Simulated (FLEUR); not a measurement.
# CdTe (F-43m) in FLEUR: a series of runs, part 2 of 2

FLEUR MaX-R8.1 (later development tree). Earlier steps stand in the parts before.

### Step 5. Equation of state, PBE, 32.92 Å³/atom

Changes to inp.xml since step 4:

```diff
@@ -24,3 +24,3 @@
       <xi:include xmlns:xi="http://www.w3.org/2001/XInclude" href="sym.xml"> </xi:include>
-      <bulkLattice scale="0.9864848297">
+      <bulkLattice scale="1.0000000000">
          <bravaisMatrix>
```

The run is started by

```console
$ inpgen -f crystal.txt -profile precise
$ # inp.xml edited to the form shown
$ fleur_MPI
```

Wall time 5.8 min (1 thread of Arm Neoverse V1, shared host); peak memory 0.2 GiB.

It converged, with:

| Property | Result |
| --- | --- |
| Free energy | -337227.8780 eV |
| Band gap on the k mesh | 0.87 eV, direct |
| Valence electrons inside the program's atomic spheres | Te 18.83; Cd 18.43 (radii Te 2.23, Cd 2.48 bohr) |

Caveat: spin-orbit coupling is left out, which moves the levels of the heavy elements.

### Step 6. Equation of state, PBE, 34.24 Å³/atom (volume scaled by 1.04)

Changes to inp.xml since step 5:

```diff
@@ -24,3 +24,3 @@
       <xi:include xmlns:xi="http://www.w3.org/2001/XInclude" href="sym.xml"> </xi:include>
-      <bulkLattice scale="1.0000000000">
+      <bulkLattice scale="1.0131594038">
          <bravaisMatrix>
```

Potentials or basis: all-electron, FLAPW.

The run is started by

```console
$ inpgen -f crystal.txt -profile precise
$ # inp.xml edited to the form shown
$ fleur_MPI
```

Run time: 6.2 min. Hardware: 1 thread of Arm Neoverse V1, shared host; peak memory 0.2 GiB.

Results (log left out):

* Free energy: -337227.9315 eV
* Band gap on the k mesh: 0.75 eV, direct
* Valence electrons inside the program's atomic spheres: Te 18.81; Cd 18.39 (radii Te 2.23, Cd 2.48 bohr)

Caveat: spin-orbit coupling is left out, which moves the levels of the heavy elements.

### Step 7. Equation of state, PBE, 34.90 Å³/atom (volume scaled by 1.06)

Changes to inp.xml since step 6:

```diff
@@ -24,3 +24,3 @@
       <xi:include xmlns:xi="http://www.w3.org/2001/XInclude" href="sym.xml"> </xi:include>
-      <bulkLattice scale="1.0131594038">
+      <bulkLattice scale="1.0196128224">
          <bravaisMatrix>
```

The run is started by

```console
$ inpgen -f crystal.txt -profile precise
$ # inp.xml edited to the form shown
$ fleur_MPI
```

It took 6.5 min on 1 thread of Arm Neoverse V1, shared host; peak memory 0.2 GiB.

It converged, with:

| Quantity | Value |
| --- | --- |
| Free energy | -337227.9470 eV |
| Band gap on the k mesh | 0.69 eV, direct |
| Valence electrons inside the program's atomic spheres | Te 18.81; Cd 18.38 (radii Te 2.23, Cd 2.48 bohr) |

Caveat: spin-orbit coupling is left out, which moves the levels of the heavy elements.

### Step 8. Equation of state, PBE

No new run: the results of the series are fitted here.

Results:

* Equilibrium volume: 36.26 Å³/atom (rough: see the caveat)
* Bulk modulus: 35 GPa (rough)

Energy against volume, from the lowest point:
| volume (Å³/atom) | energy (meV/atom) |
| --- | --- |
| 30.947 | 109.63 |
| 31.605 | 79.22 |
| 32.922 | 34.50 |
| 34.239 | 7.75 |
| 34.897 | 0.00 |

Caveat: the minimum lies near or beyond the end of the volumes run. Spin-orbit coupling is left out, which matters for the levels of Te.

### Step 9. Band structure, PBE

Changes to inp.xml since step 7:

```diff
@@ -6,3 +6,3 @@
    <calculationSetup>
-      <cutoffs Kmax="5.0" Gmax="25.0" GmaxXC="25.0" numbands="0"/>
+      <cutoffs Kmax="4.26" Gmax="13.2" GmaxXC="13.2" numbands="0"/>
       <scfLoop itmax="60" minDistance="0.00001" maxIterBroyd="15" imix="Anderson" alpha="0.05" precondParam="0.0" spinf="2.0" sdNocoIR="T"/>
@@ -24,3 +24,3 @@
       <xi:include xmlns:xi="http://www.w3.org/2001/XInclude" href="sym.xml"> </xi:include>
-      <bulkLattice scale="1.0196128224">
+      <bulkLattice scale="1.0">
          <bravaisMatrix>
@@ -34,4 +34,4 @@
       <species name="Tellurium (Te)" element="Te" atomicNumber="52">
-         <mtSphere radius="2.23" gridPoints="761" logIncrement="0.017"/>
-         <atomicCutoffs lmax="12" lnonsphr="8"/>
+         <mtSphere radius="2.3" gridPoints="761" logIncrement="0.017"/>
+         <atomicCutoffs lmax="9" lnonsphr="7"/>
          <electronConfig flipSpins="F">
@@ -51,4 +51,4 @@
       <species name="Cadmium (Cd)" element="Cd" atomicNumber="48">
-         <mtSphere radius="2.48" gridPoints="847" logIncrement="0.015"/>
-         <atomicCutoffs lmax="13" lnonsphr="8"/>
+         <mtSphere radius="2.56" gridPoints="847" logIncrement="0.015"/>
+         <atomicCutoffs lmax="10" lnonsphr="8"/>
          <electronConfig flipSpins="F">
```

Input file crystal.txt:

```
CdTe
&input cartesian=F /
0.0000000000  3.2050000000  3.2050000000
3.2050000000  0.0000000000  3.2050000000
3.2050000000  3.2050000000  0.0000000000
1.8897261246
1.0 1.0 1.0

2
52 0.7500000000  0.7500000000  0.7500000000
48 0.0000000000  0.0000000000  0.0000000000

&kpt div1=7 div2=7 div3=7 gamma=T /
```

Changes to inp.xml (bands) since step 2:

```diff
@@ -6,3 +6,3 @@
    <calculationSetup>
-      <cutoffs Kmax="5.0" Gmax="25.0" GmaxXC="25.0" numbands="0"/>
+      <cutoffs Kmax="4.26" Gmax="13.2" GmaxXC="13.2" numbands="0"/>
       <scfLoop itmax="60" minDistance="0.00001" maxIterBroyd="15" imix="Anderson" alpha="0.05" precondParam="0.0" spinf="2.0" sdNocoIR="T"/>
@@ -35,3 +35,3 @@
          <mtSphere radius="2.3" gridPoints="761" logIncrement="0.017"/>
-         <atomicCutoffs lmax="12" lnonsphr="8"/>
+         <atomicCutoffs lmax="9" lnonsphr="7"/>
          <electronConfig flipSpins="F">
@@ -52,3 +52,3 @@
          <mtSphere radius="2.56" gridPoints="847" logIncrement="0.015"/>
-         <atomicCutoffs lmax="13" lnonsphr="8"/>
+         <atomicCutoffs lmax="10" lnonsphr="8"/>
          <electronConfig flipSpins="F">
```

Potentials or basis: all-electron, FLAPW.

The run is started by

```console
$ inpgen -f crystal.txt -profile fastHighL
$ # inp.xml edited to the form shown
$ fleur_MPI
$ fleur_MPI   # second run, on inp.xml (bands)
```

The program printed:

```text
Welcome to FLEUR        (www.flapw.de)
      MaX-Release 8.1          (www.max-centre.eu)

 ========== k-point set info ==========
 Selected k-point list: default-1
 k-point list type: mesh
 7 x 7 x 7
 Number of k points: 20

 ------------Calculation Setup---------------------------
 Number of MPI-tasks      :            1
 Number of PE/node        :            1
 Number of OMP-threads    :            1
 Most efficient MPI parallelization for:
           1           2           4           5          10          20
 Additional eigenvalue parallelization possible
 Number of basis functions:          676
 Approximate size of matrices (H+S) per k-point:         0.014 GB
 --------------------------------------------------------
 Iteration:     1   Distance:       5.64228672 me/bohr^3
 Iteration:     2   Distance:       5.20689380 me/bohr^3
 Iteration:     3   Distance:       3.13513055 me/bohr^3
 Iteration:     4   Distance:       0.98376140 me/bohr^3
 Iteration:     5   Distance:       0.70133198 me/bohr^3
 Iteration:     6   Distance:       0.15684896 me/bohr^3
 Iteration:     7   Distance:       0.11263738 me/bohr^3
 Iteration:     8   Distance:       0.03897299 me/bohr^3
 Iteration:     9   Distance:       0.01036817 me/bohr^3
 Iteration:    10   Distance:       0.00455974 me/bohr^3
 Iteration:    11   Distance:       0.00044266 me/bohr^3
 Iteration:    12   Distance:       0.00040589 me/bohr^3
 Iteration:    13   Distance:       0.00004563 me/bohr^3
 Iteration:    14   Distance:       0.00003686 me/bohr^3
 Iteration:    15   Distance:       0.00000931 me/bohr^3

 ********************************************************************
 Run finished successfully
 Stop message:
   all done
 ********************************************************************
```

output (bands):

```text
Welcome to FLEUR        (www.flapw.de)
      MaX-Release 8.1          (www.max-centre.eu)

 ========== k-point set info ==========
 Selected k-point list: path-1
 k-point list type: path
 Number of k points: 60

 ------------Calculation Setup---------------------------
 Number of MPI-tasks      :            1
 Number of PE/node        :            1
 Number of OMP-threads    :            1
 Most efficient MPI parallelization for:
           1           2           3           4           5           6          10          12          15          20          30          60
 Additional eigenvalue parallelization possible
 Number of basis functions:          688
 Approximate size of matrices (H+S) per k-point:         0.014 GB
 --------------------------------------------------------
 Fermi energy correction for insulators:
 No automatic correction of the Fermi energy has been performed.

 Note: Band structure data (together with different weights) is also stored in the banddos.hdf file.
       A convenient way of extracting and plotting the data from that file is by making use of the

 ********************************************************************
 Run finished successfully
 Stop message:
   Charge density postprocessing done.
 ********************************************************************
```

out.xml (last iteration):

```text
<iteration numberForCurrentRun="   15" overallNumber="   15">
         <energyParameters units="Htr">
            <atomicEP atomType="1" spin="1" branch="5s" branchLowest="-5.66" branchHighest="0.73" value="-0.2864037862"/>
            <atomicEP atomType="1" spin="1" branch="5p" branchLowest="-3.82" branchHighest="1.51" value="-0.0412034449"/>
            <atomicEP atomType="1" spin="1" branch="5d" branchLowest="-1.12" branchHighest="2.87" value="0.1653641988"/>
            <atomicEP atomType="1" spin="1" branch="4f" branchLowest="-9.99" branchHighest="1.68" value="0.3183132376"/>
[... 134 lines left out ...]
            </atomTypeDependentContributions>
            <tkbTimesEntropy value="0.0000000000"/>
            <freeEnergy value="-12392.8954990479"/>
            <extrapolationTo0K value="-12392.8954990479"/>
         </totalEnergy>
         <densityConvergence units="me/bohr^3">
            <chargeDensity spin="1" distance="0.0000093062"/>
         </densityConvergence>
      </iteration>
```

It took 2 min on 1 thread of Arm Neoverse V1, shared host; peak memory 0.08 GiB.

What came out:

- Free energy: -337227.8661 eV
- Band gap on the k mesh: 0.87 eV, direct
- Band gap along the path: 0.87 eV, direct
- Valence electrons inside the program's atomic spheres: Te 19.08; Cd 18.61 (radii Te 2.3, Cd 2.56 bohr)

Levels at the corners of the path, in eV from the valence-band top:
```tsv
point	band 17	band 18	band 19	band 20	band 21	band 22	band 23	band 24	band 25	band 26
Γ	-8.11	-8.11	0.00	0.00	0.00	0.87	4.60	4.60	4.60	7.50
X	-8.08	-7.58	-4.46	-1.98	-1.98	2.54	2.67	9.00	9.31	9.31
W	-8.11	-7.49	-4.34	-2.45	-2.33	4.37	4.68	5.61	6.30	9.85
K	-8.10	-7.53	-4.36	-2.70	-1.64	2.88	4.57	7.42	7.55	7.95
Γ	-8.11	-8.11	0.00	0.00	0.00	0.87	4.60	4.60	4.60	7.50
L	-8.10	-7.73	-4.61	-0.82	-0.82	1.86	5.20	5.20	7.08	8.76
U	-8.10	-7.53	-4.36	-2.70	-1.64	2.88	4.57	7.42	7.55	7.95
W	-8.11	-7.49	-4.34	-2.45	-2.33	4.37	4.68	5.61	6.30	9.85
L	-8.10	-7.73	-4.61	-0.82	-0.82	1.86	5.20	5.20	7.08	8.76
K	-8.10	-7.53	-4.36	-2.70	-1.64	2.88	4.57	7.42	7.55	7.95
U	-8.10	-7.53	-4.36	-2.70	-1.64	2.88	4.57	7.42	7.55	7.95
X	-8.08	-7.58	-4.46	-1.98	-1.98	2.54	2.67	9.00	9.31	9.31
```

Core levels (eV from the Fermi level):
```csv
atom,levels
1 Te,"1s1/2 -31602.1, 2s1/2 -4840.1, 2p1/2 -4534.4, 2p3/2 -4259.9, 3s1/2 -958.9, 3p1/2 -833.2, 3p3/2 -782.1, 4s1/2 -158.7, 3d3/2 -560.4, 3d5/2 -549.7"
2 Cd,"1s1/2 -26506.3, 2s1/2 -3931.0, 2p1/2 -3659.2, 2p3/2 -3466.8, 3s1/2 -729.7, 3p1/2 -620.8, 3p3/2 -586.5, 3d3/2 -393.8, 3d5/2 -386.8"
```

Caveat: spin-orbit coupling is left out, which moves the levels of the heavy elements.

### Step 10. The runs side by side

```tsv
task	inpgen profile	gmax	muffin-tin radii	lmax	max iterations	kmax	gap on the mesh (eV)
band structure	precise	25 1/bohr	Te 2.3, Cd 2.56 bohr	Te 12, Cd 13	60	5 1/bohr	0.87
equation of state	precise	25 1/bohr	Te 2.23, Cd 2.48 bohr	Te 12, Cd 13	-	5 1/bohr	-
band structure	-	13.2 1/bohr	Te 2.3, Cd 2.56 bohr	Te 9, Cd 10	60	4.26 1/bohr	0.87
```

Alike in all rows: level PBE; potentials or basis all-electron, FLAPW; no spin polarisation; cell as given; k mesh 7 × 7 × 7; smearing fermi-dirac 0.05 eV.

Caveats: spin-orbit coupling is left out, which moves the levels of the heavy elements (some runs); the minimum lies near or beyond the end of the volumes run (some runs).

Compare energies only between runs with the same functional and basis.

### Step 11. Against experiment

Step 2. Measured gap of CdTe: 1.607 eV (0 K; a printed reference work, data compilation). This calculation gives 0.87 eV (-0.74 eV). Spin-orbit coupling on Cd, Te is left out. The value is that of PBE, without temperature or zero-point motion. Semilocal functionals fall short of measured gaps as a rule.

Step 9. Against the measured gap of CdTe, 1.607 eV (0 K; a printed reference work, data compilation), the calculated 0.87 eV is off by -0.74 eV. Spin-orbit coupling on Cd, Te is left out. The value is that of PBE, without temperature or zero-point motion. Semilocal functionals fall short of measured gaps as a rule.
